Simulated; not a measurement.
The system is TiPd.

```xyz
2
Lattice="3.1800 0.0000 0.0000 0.0000 3.1800 0.0000 0.0000 0.0000 3.1800" Properties=species:S:1:pos:R:3 pbc="T T T"
Pd    0.0000    0.0000    0.0000
Ti    1.5900    1.5900    1.5900
```

- Program: an electronic-structure code
- Task: relaxation of cell and atoms
- Functional: PBEsol
- Dispersion: D4
- Potentials or basis: built-in PAW
- Cutoff: 420 eV (not typed: the program's choice for these potentials)
- k mesh: 8 × 8 × 8
- Occupations: fermi-dirac, width 0.05 eV
- Spin: no spin polarisation

At the start: volume 16.08 Å³/atom.

Q: Where does the relaxation end?

A: It ends after 5 steps and the volume is 15.21 Å³/atom (-5.4 %); space group Pm-3m (No. 221, to 0.05 Å).

The path:
| step | energy change (eV) | largest force (eV/Å) | volume (Å³) |
| --- | --- | --- | --- |
| 1 | 0.0000 | 0.0000 | 32.16 |
| 2 | -0.0488 | 0.0000 | 30.60 |
| 3 | -0.0494 | 0.0000 | 30.40 |
| 4 | -0.0494 | 0.0000 | 30.42 |
| 5 | -0.0490 | 0.0000 | 30.42 |

Final structure:
```yaml
crystal:
  lattice:
    - [3.12161, 0.00000, 0.00000]
    - [0.00000, 3.12161, 0.00000]
    - [0.00000, 0.00000, 3.12161]
  atoms:
    - { symbol: Pd, position: [0.00000, 0.00000, 0.00000] }
    - { symbol: Ti, position: [0.50000, 0.50000, 0.50000] }
```

Caveat: the plane-wave basis is chosen anew once the cell has moved, so the energies of steps on either side of that aren't comparable; pairwise dispersion overbinds metals, which lowers pressure and volume; the PAW data sets come from PBE, with cores solved anew for the run's functional, which leaves a small shift of forces and pressure.

Run time: the PBEsol+D4 cell relaxation behind this (2 atoms in its input) took 1.7 s (wall time) on 2 threads of AMD EPYC 9R45 (Zen 5), with a peak memory of 0.4 GiB. Command: `dft run input.yaml --threads 2 --pin off --max-ram 5632MiB --backend cpu --events-out ev --progress --plain --runs-dir out`. The host was shared, so the time is rough. The program was a development build.
